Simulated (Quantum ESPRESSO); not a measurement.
Ac:

```xyz
1
Lattice="0.0000 2.6555 2.6555 2.6555 0.0000 2.6555 2.6555 2.6555 0.0000" Properties=species:S:1:pos:R:3 pbc="T T T"
Ac    0.0000    0.0000    0.0000
```

- Program: Quantum ESPRESSO 7.5
- Task: single point
- Functional: PBE
- Potentials or basis: SSSP 1.3 efficiency PBE
- Cutoff: 748 eV
- Density cutoff: 5987 eV
- k mesh: 9 × 9 × 9
- Occupations: fermi-dirac, width 0.05 eV
- Spin: no spin polarisation

On this cell: pressure 6.3 GPa; band gap on the k mesh none (metal or under the smearing width).

The same run follows on a disturbed copy (cell strained at random at fixed volume):

```
Ac
1.0
    -0.04606    2.66445    2.78222
     2.51965   -0.00122    2.73737
     2.53683    2.63678   -0.01839
Ac
1
Cartesian
  0.0047 -0.0458 -0.0146
```

Problem. What does the disturbed cell give?

Solution. The energy (extrapolated to zero smearing) moves by +16.6 meV/atom; pressure 6.4 GPa; band gap on the k mesh none (metal or under the smearing width).

Stress tensor (GPa, compression positive):
```
 7.62  0.39  0.72
 0.39  6.55 -0.29
 0.72 -0.29  4.90
```

Caveats: spin-orbit coupling is left out, which moves the levels of the heavy elements.

Timing: of two timed runs behind this (PBE single point), the shorter needed 23 s of wall time and the longer 2 min, on one thread of Arm Neoverse V2. Launch command of the longer: `OMP_NUM_THREADS=1 pw.x -in pw.in > pw.out`. The hosts were shared, so the times are rough.
